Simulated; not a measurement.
Runs of the program on NaFeO2. Symmetry: R-3m, No. 166, trigonal system. The conventional cell has a = 3.018 Å, b = 3.018 Å, c = 16.011 Å, α = 90.00°, β = 90.00°, γ = 120.00°. Fe (site symmetry -3m) is surrounded by 6 O at 2.06 Å. Na (site symmetry -3m) is surrounded by 6 O at 2.35 Å. O (site symmetry 3m) has 3 Fe at 2.06 Å and 3 Na at 2.35 Å as nearest neighbours. The cell is a database's computed one.

| task | level | U | cell | k mesh | smearing | hubbard projectors | double counting | gap on the mesh (eV) | pressure (GPa) | moment (μB) | largest force (eV/Å) |
| --- | --- | --- | --- | --- | --- | --- | --- | --- | --- | --- | --- |
| density of states | PBE+U | Fe d U = 5 eV | as given | 7 × 7 × 7 | fermi-dirac 0.05 eV | ortho-atomic (the default) | fll (the default) | 1.77 | 7.4 | 5.00 | (a) |
| single point | PBE | - | as given | 10 × 10 × 10 | gaussian 0.03 eV | - | - | none | 5.5 | 4.91 | 0.19 |
| relaxation of cell and atoms | LDA | - | relaxed | 7 × 7 × 7 | fermi-dirac 0.05 eV | - | - | - | 0.0 | (b) | - |
| single point | PBE | - | as given | 10 × 10 × 10 | gaussian 0.029 eV | - | - | none | 5.5 | 4.91 | 0.19 |
| phonons | LDA | - | as given | 7 × 7 × 7 | fermi-dirac 0.05 eV | - | - | none | - | 4.29 | - |

Alike in all rows: potentials or basis built-in PAW; spin collinear, ferromagnetic start; cutoff (eV) 420.

**Question.** Estimate the missing entries.

**Answer.** (a) 0.20; (b) 1.00.

Caveats: a cell with one magnetic atom can't hold antiferromagnetic order, which such compounds often take; semilocal functionals often make such compounds metallic where correlation or magnetic order opens a gap, which also shifts bond lengths (some runs); the PAW data sets come from PBE, with cores solved anew for the run's functional, which leaves a small shift of forces and pressure (some runs); the magnetic or orbital state may not be the lowest (some runs); odd divisions of the mesh miss points on the zone boundary, where band edges often lie, so the gap on the mesh can be too wide (some runs); the plane-wave basis is chosen anew once the cell has moved, so the energies of steps on either side of that aren't comparable (some runs).

A k mesh can miss the band edges.

A gap of «none» marks a metal or a gap under the smearing width.

Cost: 5 timed runs behind this took 5.2 to 74 s of wall time each (median 9.8 s), on 2 threads of Arm Neoverse V1 or Intel Xeon 6975P-C (Granite Rapids). For example: PBE single point (2 runs, 4 atoms), 5.2 s each; LDA cell relaxation (4 atoms), 39 s; LDA phonon run, 74 s. Launch command: `dft run input.yaml --threads 2 --pin off --max-ram 5632MiB --backend cpu --events-out ev --progress --plain --runs-dir out`. This isn't a like-for-like benchmark. The hosts were shared with other jobs. The program was a development build.
